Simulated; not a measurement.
**RbGdS₂: frozen-core PAW against all-electron methods**

```
Rb Gd S
1.0
     2.05500    1.18645    7.63333
    -2.05500    1.18645    7.63333
     0.00000   -2.37291    7.63333
Rb Gd S
1 1 2
Direct
  0.00000 0.00000 0.00000
  0.50000 0.50000 0.50000
  0.23200 0.23200 0.23200
  0.76800 0.76800 0.76800
```

Atom numbers follow the list: Rb1, Gd2, S3, S4.

The cell is a measured one (Crystallography Open Database entry 4030796); the temperature and pressure of the measurement aren't taken into account, and nothing was relaxed.

Semilocal functionals without a Hubbard term describe localised f shells poorly; where the shell is localised, the real material differs.

The magnetic state is the one reached from the start moments; no search over orders was made, so it needn't be the ground state.

Spin–orbit coupling is left out, though it moves levels of the heavy atoms by tenths of an eV or more.

Levels of theory: DFT, PBE, PAW with the program's default frozen-core files, scalar-relativistic; DFT, PBE, all-electron LAPW, scalar-relativistic.

For PAW: a Γ-centred 12×12×12 k mesh, Fermi–Dirac smearing of 0.03 eV, cutoff 420 eV, spin-polarised from start moments Gd2 7 μB. LAPW targets a basis error of 1 meV/atom. The runs share mesh, smearing and spin set-up. Plane-wave (PAW) pressures include the program's estimate of the Pulay term.

Stress and pressure are positive in compression.

Levels count from the top of the valence band.

PAW results:

```csv
quantity,PAW
pressure (GPa),0.51
stress xx (GPa),0.53
stress zz (GPa),0.46
"force on S3, z (eV/Å)",-0.114
band gap (eV),1.731
moment of the cell (μB),7.000
highest filled spin-up level at Γ (eV),0.000
lowest empty spin-up level at Γ (eV),3.234
highest filled spin-up level at H2 (eV),-1.076
lowest empty spin-up level at H2 (eV),3.436
highest filled spin-up level at F (eV),-0.622
lowest empty spin-up level at F (eV),2.056
```

Task: What does full-potential LAPW give for the same quantities?

Result: 
```csv
quantity,LAPW
pressure (GPa),0.51
stress xx (GPa),0.53
stress zz (GPa),0.46
"force on S3, z (eV/Å)",-0.113
band gap (eV),1.733
moment of the cell (μB),7.000
highest filled spin-up level at Γ (eV),0.000
lowest empty spin-up level at Γ (eV),3.238
highest filled spin-up level at H2 (eV),-1.076
lowest empty spin-up level at H2 (eV),3.440
highest filled spin-up level at F (eV),-0.622
lowest empty spin-up level at F (eV),2.059
```

Of two timed runs behind this (inputs of 4 atoms), the shorter took 2.5 min of wall time and the longer 7.6 min, on one thread of Intel Xeon Platinum 8488C (Sapphire Rapids). Launch command: `dft run input.yaml --threads 1 --pin off --max-ram 6144MiB --backend cpu --events-out ev --progress --plain --runs-dir out`. The hosts were shared with other jobs. The program was a development build.
